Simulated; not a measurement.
Crystal: NbRu.

```xyz
2
Lattice="3.1840 0.0000 0.0000 0.0000 3.1840 0.0000 0.0000 0.0000 3.1840" Properties=species:S:1:pos:R:3 pbc="T T T"
Ru    1.5920    1.5920    1.5920
Nb    0.0000    0.0000    0.0000
```

* Program: an electronic-structure code
* Task: relaxation of cell and atoms
* Functional: HSE03
* Potentials or basis: built-in PAW
* Cutoff: 420 eV (not typed: the program's choice for these potentials)
* k mesh: 4 × 4 × 4
* Occupations: fermi-dirac, width 0.05 eV
* Spin: no spin polarisation

At the start: volume 16.14 Å³/atom.

Question: How do energy, volume and symmetry change on relaxing?

Answer: It ends after 5 steps and the volume is 15.54 Å³/atom (-3.7 %); space group Pm-3m (No. 221, to 0.05 Å).

The path:
```
step  energy change (eV)  largest force (eV/Å)  volume (Å³)
   1              0.0000                0.0000        32.28
   2             -0.0342                0.0000        31.24
   3             -0.0349                0.0000        31.07
   4             -0.0349                0.0000        31.08
   5             -0.0345                0.0000        31.08
```

Final structure:
```yaml
crystal:
  lattice:
    - [3.14419, 0.00000, 0.00000]
    - [0.00000, 3.14419, 0.00000]
    - [0.00000, 0.00000, 3.14419]
  atoms:
    - { symbol: Ru, position: [0.50000, 0.50000, 0.50000] }
    - { symbol: Nb, position: [0.00000, 0.00000, 0.00000] }
```

Caveat: the k mesh is coarse (spacing up to 0.49 Å⁻¹), so the values aren't converged, least of all with exact exchange; the plane-wave basis is chosen anew once the cell has moved, so the energies of steps on either side of that aren't comparable; the PAW data sets come from PBE, with cores solved anew for the run's functional, which leaves a small shift of forces and pressure.

Time and hardware: a run of the HSE03 cell relaxation behind this (2 atoms in its input) took 31 s on 2 threads of Arm Neoverse V2, with a peak memory of 0.64 GiB. Launch command: `dft run input.yaml --threads 2 --pin off --max-ram 5632MiB --backend cpu --events-out ev --progress --plain --runs-dir out`. The host was shared with other jobs. The program was a development build.
